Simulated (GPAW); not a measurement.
Write an ASE script for GPAW 26.7.0 that does the following.

```
Task                : relaxation of cell and atoms
Functional          : MS2
Potentials or basis : GPAW PAW data sets (gpaw-data 1.2.1)
Cutoff              : 600 eV
Basis               : pw
k mesh              : 5 × 5 × 2
Occupations         : fermi-dirac, width 0.05 eV
Spin                : no spin polarisation
Maxiter             : 150
Optimizer           : BFGS
Fmax                : 0.02 eV/Å
Max steps           : 100
Convergence         : density=1e-06 energy=1e-06 eigenstates=1e-10
```

The structure of Te2Mo lies in Te2Mo.xyz:

```xyz
6
Lattice="3.5182000000 0.0000000000 0.0000000000 -1.7591000000 3.0468505756 0.0000000000 0.0000000000 0.0000000000 13.9736000000" Properties=species:S:1:pos:R:3 pbc="T T T"
Te     1.7591000002      1.0156168584      5.2959944000
Te    -0.0000000002      2.0312337172     12.2827944000
Te     1.7591000002      1.0156168584      1.6908056000
Te    -0.0000000002      2.0312337172      8.6776056000
Mo     1.7591000002      1.0156168584     10.4802000000
Mo    -0.0000000002      2.0312337172      3.4934000000
```

The input as run:

run.py

```python
from ase.filters import FrechetCellFilter
from ase.io import read, write
from ase.optimize import BFGS
from gpaw import GPAW, PW

atoms = read('Te2Mo.xyz')

calc = GPAW(mode=PW(600),
            xc='MGGA_X_MS2+GGA_C_REGTPSS',
            kpts={'size': (5, 5, 2), 'gamma': True},
            occupations={'name': 'fermi-dirac', 'width': 0.05},
            nbands=46,
            convergence={'density': 1e-06, 'energy': 1e-06, 'eigenstates': 1e-10},
            maxiter=150,
            txt='gpaw.txt')
atoms.calc = calc
opt = BFGS(FrechetCellFilter(atoms), trajectory='relax.traj', logfile='-')
done = opt.run(fmax=0.02, steps=100)
calc.write('gs.gpw')
write('result.traj', atoms)
print('Converged:', done)
print('Cell:', atoms.cell.cellpar().round(4))
print('Volume:', round(atoms.get_volume(), 4))
print(atoms.get_scaled_positions().round(5))
```

Potentials or basis: GPAW PAW data sets (gpaw-data 1.2.1), pw.

Command:

```bash
$ OMP_NUM_THREADS=1 python run.py
```

It gave:

```yaml
Relaxed_volume: 25.44 Å³/atom
Relaxed_cell: a = 3.488 Å, b = 3.488 Å, c = 14.488 Å, α = 90.00°, β = 90.00°, γ = 120.00°
Space_group_after_relaxing_to_0.05_Å: P6_3/mmc (No. 194)
Energy_gained_by_relaxing: 4.5 meV/atom
Ionic_steps: 13
Pressure_after_relaxing: 0.0 GPa
Largest_force_after_relaxing: 0.005 eV/Å
Band_gap_on_the_k_mesh: 1.00 eV, indirect (least direct gap 1.35 eV)
```

Caveat: the k mesh is coarse; the real-space grid changes only in steps as the cell moves; the PAW data sets were made with another functional, which shifts forces and pressure a little; spin-orbit coupling is left out, which moves the levels of the heavy elements; an odd mesh through Γ misses points on the zone boundary, where band edges often lie.

Wall time 36 min on 1 thread of Arm Neoverse V1, with other jobs on the host, peak memory 2.2 GiB.
